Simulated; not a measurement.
What does this script print? It uses the Python package of the program (0.2.0).

Input file `input.yaml`:
```yaml
crystal:
  lattice:
    - [0.0, 5.21473, 5.21473]
    - [5.21473, 0.0, 5.21473]
    - [5.21473, 5.21473, 0.0]
  atoms:
    - { symbol: Na, position: [0.75, 0.75, 0.75] }
    - { symbol: Na, position: [0.25, 0.25, 0.25] }
    - { symbol: Na, position: [0.5, 0.5, 0.5] }
    - { symbol: In, position: [0.0, 0.0, 0.0] }
    - { symbol: Cl, position: [0.758136, 0.241864, 0.241864] }
    - { symbol: Cl, position: [0.241864, 0.241864, 0.758136] }
    - { symbol: Cl, position: [0.241864, 0.758136, 0.758136] }
    - { symbol: Cl, position: [0.241864, 0.758136, 0.241864] }
    - { symbol: Cl, position: [0.758136, 0.241864, 0.758136] }
    - { symbol: Cl, position: [0.758136, 0.758136, 0.241864] }
kpoints:
  mp_grid: { grid: [3, 3, 3] }
hamiltonian:
  xc: pbesol
scf:
  occupations: { method: fixed }
  lower_state_search: light
basis:
  ecutwfc: "22.0 Ry"
output:
  forces: true
phonons:
  method: fd
  supercell: [2, 2, 2]
```

`run_convert.py`:
```python
import logging
import sys

import dft as az

logging.basicConfig(stream=sys.stdout, format='%(levelname)s %(message)s')
logger = logging.getLogger('dft_job')
logger.setLevel(logging.INFO)

setup = az.Calculation.from_yaml('input.yaml')
print(setup.to_python())
```

`python run_convert.py` gives:
```text
(
    az.Lattice.of(((0.0, 5.21473, 5.21473), (5.21473, 0.0, 5.21473), (5.21473, 5.21473, 0.0)))
    .atom("Na", (0.75, 0.75, 0.75))
    .atom("Na", (0.25, 0.25, 0.25))
    .atom("Na", (0.5, 0.5, 0.5))
    .atom("In", (0.0, 0.0, 0.0))
    .atom("Cl", (0.758136, 0.241864, 0.241864))
    .atom("Cl", (0.241864, 0.241864, 0.758136))
    .atom("Cl", (0.241864, 0.758136, 0.758136))
    .atom("Cl", (0.241864, 0.758136, 0.241864))
    .atom("Cl", (0.758136, 0.241864, 0.758136))
    .atom("Cl", (0.758136, 0.758136, 0.241864))
    .calculation()
    .basis(cutoff=299.325248705868)
    .kpoints(3, 3, 3)
    .functional("pbesol")
    .scf(lower_state_search="light")
    .occupations(method="fixed")
    .phonons(method="fd", supercell=(2, 2, 2))
    .forces()
)
```

The input is only written out: it wasn't run, and its settings aren't tested. The structure comes from a database and needn't be a stable phase.

The run behind this (10 atoms in its input) took 0.3 s (wall time) on one thread of Intel Xeon 6975P-C (Granite Rapids). The host was shared, and the program was a development build.
